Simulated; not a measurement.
ZrO2, 12 atoms in the cell. It takes space group P2_1/c (No. 14, monoclinic). Conventional cell: a = 5.149 Å, b = 5.202 Å, c = 5.323 Å, α = 90.00°, β = 99.16°, γ = 90.00°. Zr (site symmetry 1) is surrounded by 7 O at 2.05 to 2.27 Å. O (site symmetry 1) has 3 Zr at 2.05 to 2.16 Å as nearest neighbours. O (site symmetry 1) has 4 Zr at 2.15 to 2.27 Å as nearest neighbours. 

- Program: an electronic-structure code
- Task: band structure
- Functional: r2SCAN
- Potentials or basis: built-in PAW
- Cutoff: 500 eV (not typed: the program's choice for these potentials)
- k mesh: 5 × 5 × 5
- Occupations: fermi-dirac, width 0.05 eV
- Spin: no spin polarisation
- Path: [["G", "Y", "H", "C", "E", "M1", "A", "X", "H1"], ["M", "D", "Z"], ["Y", "D"]]
- Points for each segment of the path: 10

Potentials or basis: built-in PAW.

Launch:

```bash
$ dft run input.yaml --threads 4 --pin off --max-ram 11264MiB --backend cpu --events-out ev --progress --plain --runs-dir out
```

Hardware: 4 threads of Intel(R) Xeon(R) Processor @ 2.70GHz, on a shared host.

Problem. Estimate the wall time of this run.

Solution. Run time: 51 s on 4 threads of Intel(R) Xeon(R) Processor @ 2.70GHz (shared host), peak memory 1.4 GiB. Counts: scf iterations 8, plane waves 3617, k points 39, bands 78.
